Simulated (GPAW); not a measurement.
Runs of GPAW 26.7.0 on Li2S. Symmetry: Fm-3m, No. 225, cubic system. Conventional cell: a = 5.689 Å, b = 5.689 Å, c = 5.689 Å, α = 90.00°, β = 90.00°, γ = 90.00°. S (site symmetry m-3m) is surrounded by 8 Li at 2.46 Å. Li (site symmetry -43m) is surrounded by 4 S at 2.46 Å. 

```tsv
task	level	potentials or basis	cell	k mesh	smearing	optimizer	fmax	max steps	convergence	band path	gap on the mesh (eV)	pressure (GPa)	V0 of scaled cells (Å³/atom)	relaxed volume (Å³/atom)	B0 (GPa)
equation of state	PBEsol+D3	PAW data sets generated in the run's folder for this functional, pw	as given	7 × 7 × 7	fermi-dirac 0.05 eV	-	-	-	-	-	-	-	14.52	-	46
relaxation of cell and atoms	PBE+D3(BJ)	GPAW PAW data sets (gpaw-data 1.2.1), pw	relaxed	8 × 8 × 8	fermi-dirac 0.05 eV	FIRE	0.05 eV/Å	60	density=1e-05 forces=0.0001	-	3.35	-0.5	-	-	-
equation of state	PBE	GPAW PAW data sets (gpaw-data 1.2.1), pw	as given	8 × 8 × 8	fermi-dirac 0.05 eV	-	-	-	-	-	-	-	(d)	-	41
relaxation of cell and atoms	PBEsol+D3(BJ)	PAW data sets generated in the run's folder for this functional, pw	relaxed	8 × 8 × 8	fermi-dirac 0.05 eV	BFGS	0.02 eV/Å	40	density=1e-05 forces=0.0001	-	3.15	0.0	-	(b)	-
band structure	PBEsol	PAW data sets generated in the run's folder for this functional, pw	the cell as VASP's run set it	8 × 8 × 8	fermi-dirac 0.1 eV	-	-	-	-	GXWKGLUWLK,UX	(c)	-0.6	-	-	-
band structure	r2SCAN	GPAW PAW data sets (gpaw-data 1.2.1), pw	as given	8 × 8 × 8	fermi-dirac 0.05 eV	-	-	-	-	GXWKGLUWLK,UX	3.87	(a)	-	-	-
relaxation of cell and atoms	RPBE+D4	the program's PAW data sets (release 1.2.1) made for this functional, pw	relaxed	8 × 8 × 8	fermi-dirac 0.05 eV	BFGS	0.02 eV/Å	60	density=1e-05 forces=0.0001	-	3.54	-0.2	-	15.34	-
relaxation of cell and atoms	RPBE+D3(BJ)	the program's PAW data sets (release 1.2.1) made for this functional, pw	relaxed	8 × 8 × 8	fermi-dirac 0.05 eV	BFGS	0.02 eV/Å	100	density=1e-05 forces=0.0001	-	3.28	-0.2	-	12.39	-
```

Alike in all rows: no spin polarisation; cutoff (eV) 800.

Problem. Estimate the missing entries.

Solution. (a) 0.6; (b) 14.29; (c) 3.21; (d) 15.69.

Caveats: the real-space grid changes only in steps as the cell moves (some runs); the PAW data sets were made with another functional, which shifts forces and pressure a little (some runs); the volume moved by over 15 % at a fixed basis, so the end points are rough (some runs); the volume moved by -19 % from the deposited cell, more than functionals usually miss (some runs).

A k mesh can miss the band edges.

Not every run made on this cell is shown here.

Time and hardware: 8 timed runs behind this (inputs of 3 atoms) took 20 s to 2.7 min of wall time each (median 56 s), on one thread of various AMD EPYC, Arm Neoverse and Intel Xeon processors. Of these: RPBE+D4 cell relaxation, 20 s; RPBE+D3(BJ) cell relaxation, 44 s; PBE equation of state, 48 s; PBEsol+D3(BJ) cell relaxation, 63 s; PBE+D3(BJ) cell relaxation, 97 s; r2SCAN band structure, 2.7 min. Each time covers all that its run computed. The hosts were shared with other jobs.
